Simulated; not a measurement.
# ZnCdSe₂: input, output and frames of a trajectory

These are results of an electronic-structure code, DFT PBE, scalar-relativistic, plane waves, PAW, not measurements. The runs took a 420 eV cutoff, a shifted (0.5, 0.5, 0.5 steps) 2×2×2 mesh and Fermi–Dirac smearing (0.02 eV). The mesh is coarse. No spin polarisation.

16 atoms, starting at 1.00 times the perfect crystal's volume (space group P-4m2, the cell as given, not relaxed at this level); Langevin thermostat at 200 K (friction 0.005 fs⁻¹), fixed cell; 25 steps of 3 fs. The run is short and not equilibrated.

The run converged.

Command:
```bash
dft run input.yaml --threads 4 --pin off --max-ram 5120MiB --backend cpu --events-out ev --progress --plain --runs-dir out
```

Input:
```yaml
crystal:
  lattice:
    - [0.0, 8.30090452, 0.0]
    - [-8.30090452, 0.0, 0.0]
    - [4.15045226, -4.15045226, 5.96197231]
  atoms:
    - { symbol: Zn, position: [0.5, 0.5, 0.5] }
    - { symbol: Zn, position: [0.0, 0.5, 0.5] }
    - { symbol: Zn, position: [0.5, 0.0, 0.5] }
    - { symbol: Zn, position: [0.0, 0.0, 0.5] }
    - { symbol: Cd, position: [0.0, 0.5, 0.0] }
    - { symbol: Cd, position: [0.5, 0.5, 0.0] }
    - { symbol: Cd, position: [0.0, 0.0, 0.0] }
    - { symbol: Cd, position: [0.5, 0.0, 0.0] }
    - { symbol: Se, position: [0.613038705, 0.863038705, 0.72607741] }
    - { symbol: Se, position: [0.113038705, 0.863038705, 0.72607741] }
    - { symbol: Se, position: [0.613038705, 0.363038705, 0.72607741] }
    - { symbol: Se, position: [0.113038705, 0.363038705, 0.72607741] }
    - { symbol: Se, position: [0.136961295, 0.386961295, 0.27392259] }
    - { symbol: Se, position: [0.636961295, 0.386961295, 0.27392259] }
    - { symbol: Se, position: [0.136961295, 0.886961295, 0.27392259] }
    - { symbol: Se, position: [0.636961295, 0.886961295, 0.27392259] }
basis:
  ecutwfc: 420
kpoints:
  mp_grid: { grid: [2, 2, 2], shift: [0.5, 0.5, 0.5] }
hamiltonian:
  xc: pbe
scf:
  occupations: { method: fermi_dirac, width: 0.02 }
  lower_state_search: "off"
  convergence: { dr2_threshold: 1.0e-07 }
output:
  forces: true
  stress: true
md:
  timestep: 3.0
  n_steps: 25
  ensemble: nvt_langevin
  temperature: 200.0
  initial_velocities: maxwell_boltzmann
  seed: 9654
  friction: 0.005
```

Output (its end):
```
...
md step    25: t =    75.00 fs T =   149.5 K  F+E_penalty+E_count = -90057.03894087 eV  E_kin = 0.309208 eV  P_inst = 1.7414 GPa (6 SCF iters)
SCF converged after 6 iterations
Free energy (F): -90057.038941 eV
Harris-Foulkes:  -90057.038941 eV  (|F-HF|=6.66e-9)
Internal energy: -90057.038941 eV  (E = F + TS)
E sigma→0 (E₀):  -90057.038941 eV
Fermi energy:    8.049243 eV
--- Per-component energies (eV) ---
  E_band       = -5114.982717
  E_kinetic    = 3493.226934
  E_local      = -43175.682970  (includes V_loc(G=0)·N_el)
  E_nonlocal   = -2174.653731
  E_hartree    = 20310.470537
  E_xc         = -2088.984821
  E_vxc        = -1879.276166  (∫ρ·V_xc dr)
  E_paw        = -38937.227976  (= ΣΔE_a)
  E_vpaw       = -1999.540799  (= ΣTr[D̂ρ^β])
  E_aug_tail   = -0.006050  (compensation charges beyond the density's cutoff)
  E_ewald      = -27484.180865
  E_smearing   = -0.000000  (= −TS)
  E_closure    = 0.000000  (closes the sum)
  Σ components = -90057.038941   (vs F -90057.038941, Δ=0.00e0)
--- Forces (eV/Å), atoms counted from 1 ---
  atom   1  Zn     0.06171957     0.19353972     0.19063128
  atom   2  Zn     0.04208296     0.20376948     0.27536770
  atom   3  Zn    -0.19602127     0.07125068    -0.30168014
  atom   4  Zn     0.14449569    -0.30531174    -0.01081683
  atom   5  Cd    -0.17245429     0.03616189     0.20484306
  atom   6  Cd    -0.18102340     0.16618043    -0.16081358
  atom   7  Cd     0.07004867     0.08926505    -0.08839908
  atom   8  Cd    -0.24896163    -0.31936373    -0.44730263
  atom   9  Se    -0.04056927     0.07809052     0.16522167
  atom  10  Se    -0.01158729     0.25416193     0.34403913
  atom  11  Se     0.00978081    -0.17132111    -0.01464655
  atom  12  Se    -0.18213613     0.06439252    -0.35988465
  atom  13  Se     0.19199765    -0.62013896    -0.17466040
  atom  14  Se     0.29321657     0.14979140     0.04651875
  atom  15  Se    -0.02489859     0.14678560    -0.05313550
  atom  16  Se     0.24436349    -0.03723444     0.38469599
  max |Σ_I F_I| component: 5.36e-5 eV/Å
--- Stress (GPa, compression-positive) ---
        1.719478       0.285212       0.243112
        0.285212       1.409163       0.103274
        0.243112       0.103274       1.854243
  P = ⅓ Tr σ = 1.6610 GPa (16.610 kbar)
--- MD trajectory: 25 steps, t = 0.0 → 75.0 fs ---
  final state: T = 149.5 K   F+E_penalty+E_count = -90057.03894087 eV   E_kin = 0.309208 eV
```

Frames along the run (Å, eV/Å; dE is the potential energy from the first frame):

```xyz
16
Lattice="0.000 8.301 0.000 -8.301 0.000 0.000 4.150 -4.150 5.962" Properties=species:S:1:pos:R:3:forces:R:3 pbc="T T T" time_fs=0.00 dE_eV=0.0000 T_K=188
Zn   -2.075    2.075    2.981    0.000    0.000    0.000
Zn   -2.075   -2.075    2.981    0.000    0.000    0.000
Zn    2.075    2.075    2.981    0.000    0.000    0.000
Zn    2.075   -2.075    2.981    0.000    0.000    0.000
Cd   -4.150    0.000    0.000    0.000    0.000    0.000
Cd   -4.150    4.150    0.000    0.000    0.000    0.000
Cd    0.000    0.000    0.000    0.000    0.000    0.000
Cd    0.000    4.150    0.000    0.000    0.000    0.000
Se   -4.150    2.075    4.329    0.000    0.000    0.040
Se   -4.150   -2.075    4.329    0.000    0.000    0.040
Se    0.000    2.075    4.329    0.000    0.000    0.040
Se    0.000   -2.075    4.329    0.000    0.000    0.040
Se   -2.075    0.000    1.633    0.000    0.000   -0.040
Se   -2.075    4.150    1.633    0.000    0.000   -0.040
Se   -6.226    0.000    1.633    0.000    0.000   -0.040
Se   -6.226    4.150    1.633    0.000    0.000   -0.040
16
Lattice="0.000 8.301 0.000 -8.301 0.000 0.000 4.150 -4.150 5.962" Properties=species:S:1:pos:R:3:forces:R:3 pbc="T T T" time_fs=6.00 dE_eV=0.0118 T_K=159
Zn   -2.078    2.070    2.990    0.024    0.036   -0.028
Zn   -2.081   -2.078    2.959    0.037    0.025    0.112
Zn    2.089    2.079    2.994   -0.065    0.003   -0.105
Zn    2.063   -2.062    2.977    0.105   -0.010    0.003
Cd   -4.148   -0.002   -0.008    0.020   -0.012    0.012
Cd   -4.155    4.141    0.014    0.012    0.071   -0.155
Cd   -0.005    0.002   -0.004    0.014   -0.029    0.087
Cd    0.004    4.150    0.007   -0.060   -0.036   -0.074
Se   -4.151    2.081    4.325    0.025   -0.078    0.143
Se   -4.142   -2.093    4.334   -0.082    0.170   -0.043
Se    0.003    2.084    4.314    0.007   -0.129    0.166
Se    0.004   -2.080    4.328   -0.076    0.072    0.006
Se   -2.078    0.006    1.638    0.009   -0.032   -0.094
Se   -2.085    4.148    1.638    0.080   -0.036   -0.100
Se   -6.219    0.012    1.622   -0.041   -0.032    0.015
Se   -6.227    4.154    1.627   -0.008    0.017    0.056
16
Lattice="0.000 8.301 0.000 -8.301 0.000 0.000 4.150 -4.150 5.962" Properties=species:S:1:pos:R:3:forces:R:3 pbc="T T T" time_fs=12.00 dE_eV=0.0408 T_K=130
Zn   -2.080    2.065    2.995    0.034    0.064   -0.046
Zn   -2.087   -2.084    2.937    0.060    0.071    0.209
Zn    2.098    2.079    3.010   -0.117    0.016   -0.221
Zn    2.050   -2.051    2.976    0.207   -0.013   -0.018
Cd   -4.145   -0.004   -0.017    0.022   -0.027    0.026
Cd   -4.159    4.130    0.025    0.015    0.120   -0.273
Cd   -0.011    0.003   -0.007    0.046   -0.056    0.167
Cd    0.009    4.148    0.011   -0.111   -0.056   -0.126
Se   -4.151    2.088    4.321    0.064   -0.151    0.229
Se   -4.136   -2.107    4.338   -0.135    0.315   -0.129
Se    0.005    2.090    4.301    0.001   -0.228    0.267
Se    0.007   -2.086    4.325   -0.159    0.142   -0.018
Se   -2.081    0.012    1.637    0.017   -0.078   -0.103
Se   -2.093    4.145    1.641    0.157   -0.073   -0.160
Se   -6.211    0.022    1.613   -0.087   -0.066    0.059
Se   -6.229    4.157    1.623   -0.013    0.021    0.138
16
Lattice="0.000 8.301 0.000 -8.301 0.000 0.000 4.150 -4.150 5.962" Properties=species:S:1:pos:R:3:forces:R:3 pbc="T T T" time_fs=18.00 dE_eV=0.0815 T_K=129
Zn   -2.083    2.063    3.001    0.050    0.068   -0.073
Zn   -2.093   -2.087    2.917    0.078    0.100    0.287
Zn    2.109    2.075    3.027   -0.179    0.037   -0.344
Zn    2.040   -2.042    2.976    0.298   -0.025   -0.052
Cd   -4.142   -0.004   -0.026    0.017   -0.048    0.040
Cd   -4.162    4.120    0.035    0.003    0.158   -0.380
Cd   -0.016    0.004   -0.010    0.075   -0.078    0.238
Cd    0.015    4.147    0.015   -0.152   -0.088   -0.167
Se   -4.151    2.091    4.320    0.116   -0.199    0.308
Se   -4.132   -2.121    4.341   -0.170    0.441   -0.195
Se    0.008    2.095    4.289   -0.014   -0.313    0.361
Se    0.011   -2.091    4.320   -0.243    0.210   -0.030
Se   -2.085    0.016    1.635    0.029   -0.100   -0.098
Se   -2.101    4.141    1.642    0.229   -0.091   -0.196
Se   -6.203    0.031    1.605   -0.125   -0.094    0.087
Se   -6.229    4.157    1.621   -0.012    0.023    0.212
16
Lattice="0.000 8.301 0.000 -8.301 0.000 0.000 4.150 -4.150 5.962" Properties=species:S:1:pos:R:3:forces:R:3 pbc="T T T" time_fs=24.00 dE_eV=0.1303 T_K=109
Zn   -2.085    2.061    3.009    0.076    0.081   -0.121
Zn   -2.100   -2.091    2.900    0.101    0.133    0.348
Zn    2.121    2.071    3.046   -0.232    0.052   -0.467
Zn    2.031   -2.029    2.975    0.381   -0.040   -0.094
Cd   -4.138   -0.004   -0.035    0.018   -0.070    0.039
Cd   -4.165    4.112    0.043   -0.020    0.183   -0.453
Cd   -0.021    0.005   -0.012    0.104   -0.103    0.309
Cd    0.019    4.146    0.019   -0.185   -0.127   -0.206
Se   -4.149    2.093    4.320    0.154   -0.240    0.383
Se   -4.128   -2.134    4.342   -0.194    0.575   -0.249
Se    0.012    2.097    4.276   -0.040   -0.356    0.452
Se    0.016   -2.094    4.316   -0.333    0.253   -0.041
Se   -2.087    0.021    1.632    0.035   -0.128   -0.083
Se   -2.108    4.138    1.640    0.291   -0.121   -0.207
Se   -6.195    0.040    1.597   -0.165   -0.121    0.120
Se   -6.232    4.158    1.620    0.008    0.030    0.269
16
Lattice="0.000 8.301 0.000 -8.301 0.000 0.000 4.150 -4.150 5.962" Properties=species:S:1:pos:R:3:forces:R:3 pbc="T T T" time_fs=30.00 dE_eV=0.1736 T_K=90
Zn   -2.088    2.061    3.016    0.115    0.092   -0.162
Zn   -2.105   -2.096    2.882    0.108    0.179    0.397
Zn    2.131    2.071    3.059   -0.268    0.060   -0.558
Zn    2.022   -2.015    2.975    0.440   -0.069   -0.121
Cd   -4.133   -0.005   -0.043    0.000   -0.090    0.031
Cd   -4.168    4.106    0.045   -0.062    0.201   -0.482
Cd   -0.026    0.008   -0.012    0.129   -0.123    0.349
Cd    0.023    4.145    0.022   -0.214   -0.163   -0.243
Se   -4.143    2.094    4.318    0.149   -0.250    0.473
Se   -4.126   -2.144    4.339   -0.210    0.666   -0.274
Se    0.017    2.095    4.266   -0.062   -0.363    0.522
Se    0.016   -2.094    4.313   -0.390    0.267   -0.061
Se   -2.093    0.029    1.631    0.063   -0.179   -0.074
Se   -2.116    4.134    1.637    0.351   -0.139   -0.221
Se   -6.187    0.049    1.592   -0.197   -0.135    0.120
Se   -6.237    4.159    1.621    0.046    0.046    0.303
16
Lattice="0.000 8.301 0.000 -8.301 0.000 0.000 4.150 -4.150 5.962" Properties=species:S:1:pos:R:3:forces:R:3 pbc="T T T" time_fs=36.00 dE_eV=0.2069 T_K=80
Zn   -2.090    2.064    3.020    0.153    0.094   -0.176
Zn   -2.109   -2.103    2.867    0.107    0.226    0.432
Zn    2.139    2.071    3.068   -0.289    0.068   -0.618
Zn    2.014   -2.001    2.977    0.478   -0.096   -0.141
Cd   -4.127   -0.006   -0.051   -0.027   -0.106    0.020
Cd   -4.169    4.099    0.046   -0.110    0.225   -0.487
Cd   -0.032    0.014   -0.012    0.157   -0.144    0.381
Cd    0.029    4.145    0.025   -0.240   -0.188   -0.282
Se   -4.137    2.095    4.318    0.133   -0.243    0.544
Se   -4.125   -2.149    4.334   -0.218    0.724   -0.282
Se    0.021    2.090    4.259   -0.082   -0.347    0.564
Se    0.012   -2.091    4.311   -0.418    0.247   -0.086
Se   -2.099    0.038    1.631    0.096   -0.234   -0.073
Se   -2.121    4.129    1.632    0.400   -0.139   -0.226
Se   -6.180    0.056    1.590   -0.229   -0.139    0.096
Se   -6.240    4.163    1.623    0.091    0.053    0.336
16
Lattice="0.000 8.301 0.000 -8.301 0.000 0.000 4.150 -4.150 5.962" Properties=species:S:1:pos:R:3:forces:R:3 pbc="T T T" time_fs=39.00 dE_eV=0.2157 T_K=81
Zn   -2.089    2.066    3.020    0.157    0.099   -0.169
Zn   -2.110   -2.106    2.860    0.104    0.240    0.440
Zn    2.142    2.070    3.071   -0.291    0.076   -0.633
Zn    2.012   -1.995    2.977    0.486   -0.110   -0.147
Cd   -4.123   -0.006   -0.055   -0.047   -0.111    0.019
Cd   -4.170    4.096    0.045   -0.137    0.234   -0.487
Cd   -0.036    0.017   -0.011    0.172   -0.147    0.382
Cd    0.032    4.145    0.027   -0.248   -0.198   -0.304
Se   -4.134    2.095    4.319    0.132   -0.235    0.558
Se   -4.126   -2.150    4.330   -0.215    0.734   -0.271
Se    0.023    2.086    4.258   -0.092   -0.332    0.568
Se    0.010   -2.090    4.310   -0.426    0.231   -0.102
Se   -2.102    0.042    1.631    0.109   -0.263   -0.071
Se   -2.124    4.126    1.626    0.424   -0.132   -0.207
Se   -6.178    0.058    1.590   -0.236   -0.137    0.072
Se   -6.242    4.165    1.624    0.108    0.050    0.352
16
Lattice="0.000 8.301 0.000 -8.301 0.000 0.000 4.150 -4.150 5.962" Properties=species:S:1:pos:R:3:forces:R:3 pbc="T T T" time_fs=45.00 dE_eV=0.2217 T_K=101
Zn   -2.085    2.071    3.018    0.158    0.111   -0.130
Zn   -2.113   -2.110    2.849    0.111    0.257    0.444
Zn    2.149    2.066    3.074   -0.291    0.100   -0.635
Zn    2.010   -1.982    2.975    0.472   -0.132   -0.141
Cd   -4.116   -0.009   -0.065   -0.081   -0.103    0.030
Cd   -4.173    4.092    0.044   -0.189    0.239   -0.475
Cd   -0.042    0.023   -0.008    0.193   -0.125    0.358
Cd    0.038    4.145    0.031   -0.269   -0.214   -0.347
Se   -4.128    2.096    4.323    0.123   -0.213    0.563
Se   -4.128   -2.148    4.318   -0.200    0.711   -0.199
Se    0.028    2.078    4.260   -0.103   -0.309    0.543
Se    0.007   -2.086    4.308   -0.435    0.204   -0.137
Se   -2.109    0.053    1.632    0.139   -0.328   -0.085
Se   -2.128    4.120    1.617    0.465   -0.097   -0.173
Se   -6.173    0.062    1.589   -0.246   -0.123    0.017
Se   -6.245    4.171    1.628    0.154    0.023    0.368
16
Lattice="0.000 8.301 0.000 -8.301 0.000 0.000 4.150 -4.150 5.962" Properties=species:S:1:pos:R:3:forces:R:3 pbc="T T T" time_fs=51.00 dE_eV=0.2141 T_K=106
Zn   -2.080    2.077    3.013    0.147    0.131   -0.058
Zn   -2.115   -2.111    2.837    0.122    0.276    0.445
Zn    2.155    2.062    3.071   -0.277    0.119   -0.595
Zn    2.011   -1.968    2.973    0.429   -0.165   -0.117
Cd   -4.107   -0.012   -0.076   -0.105   -0.080    0.055
Cd   -4.177    4.089    0.042   -0.225    0.234   -0.449
Cd   -0.046    0.030   -0.004    0.199   -0.087    0.294
Cd    0.046    4.144    0.033   -0.300   -0.222   -0.382
Se   -4.121    2.096    4.330    0.095   -0.178    0.519
Se   -4.130   -2.138    4.303   -0.190    0.640   -0.106
Se    0.032    2.071    4.266   -0.097   -0.298    0.474
Se    0.002   -2.083    4.307   -0.416    0.187   -0.179
Se   -2.112    0.067    1.634    0.151   -0.407   -0.112
Se   -2.130    4.116    1.609    0.488   -0.062   -0.158
Se   -6.171    0.063    1.584   -0.231   -0.085   -0.021
Se   -6.250    4.177    1.632    0.212   -0.004    0.390
16
Lattice="0.000 8.301 0.000 -8.301 0.000 0.000 4.150 -4.150 5.962" Properties=species:S:1:pos:R:3:forces:R:3 pbc="T T T" time_fs=57.00 dE_eV=0.2002 T_K=113
Zn   -2.075    2.083    3.007    0.144    0.147    0.020
Zn   -2.115   -2.110    2.829    0.126    0.271    0.424
Zn    2.160    2.061    3.066   -0.249    0.126   -0.536
Zn    2.014   -1.955    2.971    0.372   -0.198   -0.091
Cd   -4.101   -0.013   -0.086   -0.125   -0.056    0.081
Cd   -4.179    4.087    0.040   -0.259    0.231   -0.411
Cd   -0.045    0.038   -0.001    0.174   -0.046    0.215
Cd    0.053    4.147    0.036   -0.321   -0.244   -0.411
Se   -4.113    2.095    4.339    0.045   -0.130    0.447
Se   -4.132   -2.128    4.285   -0.174    0.563    0.008
Se    0.036    2.064    4.276   -0.094   -0.286    0.379
Se   -0.004   -2.079    4.306   -0.381    0.165   -0.228
Se   -2.117    0.080    1.634    0.174   -0.475   -0.143
Se   -2.130    4.111    1.599    0.501   -0.007   -0.123
Se   -6.172    0.063    1.577   -0.192   -0.031   -0.030
Se   -6.253    4.183    1.637    0.259   -0.030    0.399
16
Lattice="0.000 8.301 0.000 -8.301 0.000 0.000 4.150 -4.150 5.962" Properties=species:S:1:pos:R:3:forces:R:3 pbc="T T T" time_fs=63.00 dE_eV=0.1825 T_K=135
Zn   -2.069    2.089    3.001    0.135    0.160    0.097
Zn   -2.110   -2.109    2.823    0.101    0.266    0.398
Zn    2.165    2.061    3.059   -0.229    0.120   -0.463
Zn    2.019   -1.944    2.970    0.299   -0.229   -0.064
Cd   -4.096   -0.015   -0.098   -0.148   -0.030    0.131
Cd   -4.184    4.086    0.036   -0.250    0.220   -0.349
Cd   -0.045    0.044    0.004    0.148    0.004    0.121
Cd    0.060    4.150    0.039   -0.328   -0.274   -0.428
Se   -4.104    2.091    4.350   -0.005   -0.067    0.357
Se   -4.137   -2.114    4.269   -0.124    0.469    0.121
Se    0.039    2.056    4.290   -0.067   -0.265    0.253
Se   -0.012   -2.075    4.305   -0.323    0.142   -0.284
Se   -2.121    0.093    1.632    0.182   -0.545   -0.166
Se   -2.127    4.106    1.591    0.475    0.052   -0.097
Se   -6.176    0.061    1.571   -0.136    0.028   -0.039
Se   -6.251    4.187    1.642    0.271   -0.050    0.413
16
Lattice="0.000 8.301 0.000 -8.301 0.000 0.000 4.150 -4.150 5.962" Properties=species:S:1:pos:R:3:forces:R:3 pbc="T T T" time_fs=69.00 dE_eV=0.1654 T_K=139
Zn   -2.061    2.092    2.995    0.108    0.182    0.157
Zn   -2.105   -2.104    2.822    0.070    0.226    0.342
Zn    2.170    2.063    3.053   -0.216    0.108   -0.387
Zn    2.023   -1.933    2.968    0.225   -0.262   -0.040
Cd   -4.092   -0.018   -0.109   -0.159   -0.001    0.169
Cd   -4.189    4.085    0.029   -0.226    0.197   -0.257
Cd   -0.041    0.049    0.010    0.110    0.051    0.017
Cd    0.065    4.153    0.044   -0.309   -0.300   -0.444
Se   -4.096    2.087    4.360   -0.031    0.005    0.268
Se   -4.142   -2.099    4.253   -0.069    0.360    0.237
Se    0.040    2.044    4.305   -0.032   -0.218    0.113
Se   -0.021   -2.071    4.305   -0.256    0.105   -0.331
Se   -2.125    0.104    1.629    0.193   -0.597   -0.188
Se   -2.119    4.101    1.578    0.407    0.119   -0.030
Se   -6.178    0.061    1.566   -0.088    0.083   -0.042
Se   -6.248    4.190    1.648    0.272   -0.059    0.414
16
Lattice="0.000 8.301 0.000 -8.301 0.000 0.000 4.150 -4.150 5.962" Properties=species:S:1:pos:R:3:forces:R:3 pbc="T T T" time_fs=75.00 dE_eV=0.1511 T_K=150
Zn   -2.049    2.095    2.989    0.062    0.194    0.191
Zn   -2.099   -2.102    2.825    0.042    0.204    0.275
Zn    2.174    2.070    3.046   -0.196    0.071   -0.302
Zn    2.030   -1.922    2.966    0.144   -0.305   -0.011
Cd   -4.091   -0.020   -0.121   -0.172    0.036    0.205
Cd   -4.194    4.086    0.025   -0.181    0.166   -0.161
Cd   -0.034    0.051    0.018    0.070    0.089   -0.088
Cd    0.070    4.155    0.045   -0.249   -0.319   -0.447
Se   -4.088    2.083    4.370   -0.041    0.078    0.165
Se   -4.146   -2.085    4.239   -0.012    0.254    0.344
Se    0.040    2.033    4.320    0.010   -0.171   -0.015
Se   -0.028   -2.066    4.304   -0.182    0.064   -0.360
Se   -2.128    0.110    1.622    0.192   -0.620   -0.175
Se   -2.104    4.100    1.565    0.293    0.150    0.047
Se   -6.181    0.060    1.564   -0.025    0.147   -0.053
Se   -6.243    4.188    1.656    0.244   -0.037    0.385
```

Wall-clock times with 16 atoms in the input: PBE single point, 4.6 s; PBE dynamics run, 94 s. They ran on 4 threads (processor not recorded). This isn't a like-for-like benchmark. The program was a development build.
